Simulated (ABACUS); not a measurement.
Crystal: InAs.

```
In As
1.0
     0.00000    3.01800    3.01800
     3.01800    0.00000    3.01800
     3.01800    3.01800    0.00000
In As
1 1
Direct
  0.00000 0.00000 0.00000
  0.75000 0.75000 0.75000
```

* Program: ABACUS 3.10.1
* Task: single point
* Functional: PBE
* Potentials or basis: PseudoDojo NC SR 0.4.1 PBE standard
* Cutoff: 1361 eV
* Density cutoff: 5442 eV
* Basis: DZP LCAO (the cutoffs set its grid)
* k mesh: 8 × 8 × 8
* Occupations: fermi-dirac, width 0.05 eV
* Spin: no spin polarisation

On this cell: pressure 5.1 GPa; largest force zero by symmetry; band gap on the k mesh none (metal or under the smearing width).

The same run follows on a disturbed copy (atoms moved at random, drawn with an rms of 0.05 Å):

```
In As
1.0
     0.00000    3.01800    3.01800
     3.01800    0.00000    3.01800
     3.01800    3.01800    0.00000
In As
1 1
Direct
  0.00643 0.99527 0.99591
  0.75925 0.74706 0.74719
```

**Question.** What does the disturbed cell give?

**Answer.** The energy (extrapolated to zero smearing) moves by +1.0 meV/atom; pressure 5.1 GPa; largest force 0.190 eV/Å; band gap on the k mesh none (metal or under the smearing width).

Forces in eV/Å, atoms in the order of the input:
```
In   0.087  0.113  0.126
As  -0.087 -0.113 -0.126
```

Stress tensor (GPa, compression positive):
```
5.09 0.44 0.39
0.44 5.09 0.30
0.39 0.30 5.09
```

Caveats: the atomic orbitals were generated for these runs and aren't a published set; the basis of atomic orbitals isn't converged, which shifts pressures, moduli and gaps.

Time and hardware: of two timed runs behind this (PBE single point; inputs of 2 atoms), the shorter took 5.1 s of wall time and the longer 8.6 s, on 4 MPI ranks of AMD EPYC 7B13 (Zen 3). Launch command: `OMP_NUM_THREADS=1 mpirun -np 4 abacus > log`. The hosts were shared, so the times are rough.
